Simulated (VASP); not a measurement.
Cu3Sn in VASP: convergence with ENAUG

Input of the first run (ENAUG 300); the others differ in this setting and in those tied to it:

The input INCAR:

```
PREC = Medium ; ENCUT = 520
EDIFF = 1E-6 ; ISMEAR = 1
SIGMA = 0.1 ; LREAL = F
LASPH = T ; NELM = 100
ALGO = Normal ; ISIF = 2
LWAVE = F ; LCHARG = F
GGA = PE ; NBANDS = 32
ENAUG = 300
```

Contents of KPOINTS:

```
Automatic mesh
0
Gamma
  6 6 6
```

Contents of POSCAR:

```
Cu3Sn
1.0
    0.0000000000      3.0830250000      3.0830250000
    3.0830250000      0.0000000000      3.0830250000
    3.0830250000      3.0830250000      0.0000000000
Sn Cu
1 3
Direct
   -0.0035900000     -0.0023200000      0.0005060000
    0.2514340000      0.2451610000      0.2542130000
    0.7462490000      0.7500620000      0.7492200000
    0.5000810000      0.4981140000      0.5018350000
```

Potentials or basis: VASP PAW PBE potentials, release 64 (Sn_d, Cu).

The run is started by

```console
$ cat potpaw_PBE.64/Sn_d/POTCAR potpaw_PBE.64/Cu/POTCAR > POTCAR
$ mpirun -np 1 vasp_std > vasp.out
```

The cell isn't the ideal one: atoms moved at random, drawn with an rms of 0.02 Å.

The cell comes from a database or a generator and needn't be the stable form of this composition.

Hardware: 1 thread of Intel(R) Xeon(R) Platinum 8488C (Sapphire Rapids) (shared host).

**Question.** The values tried are 300, 400, 500, 700, 900, 1200, 1600, loosest first. From which on does the largest force stay within 0.005 eV/Å of the tightest run that finished?

**Answer.** From 500 on.

```csv
ENAUG,"energy less the tightest run, at zero smearing (meV/atom)",pressure (GPa),largest force (eV/Å),SCF cycles,CPU time (s),peak memory (GiB)
300,-6.93,0.80,0.123,14,54,0.25
400,-2.55,0.65,0.095,15,59,0.25
500,-0.96,0.54,0.083,15,59,0.25
700,-0.28,0.47,0.088,15,59,0.26
900,-0.13,0.45,0.085,15,59,0.26
1200,-0.04,0.45,0.087,15,57,0.28
1600,0.00,0.44,0.086,15,58,0.28
```

Against the tightest run, the energy stays within 1 meV/atom from 500 on; the pressure stays within 0.1 GPa from 700 on. The tightest run that finished is the yardstick and may itself not be fully converged.
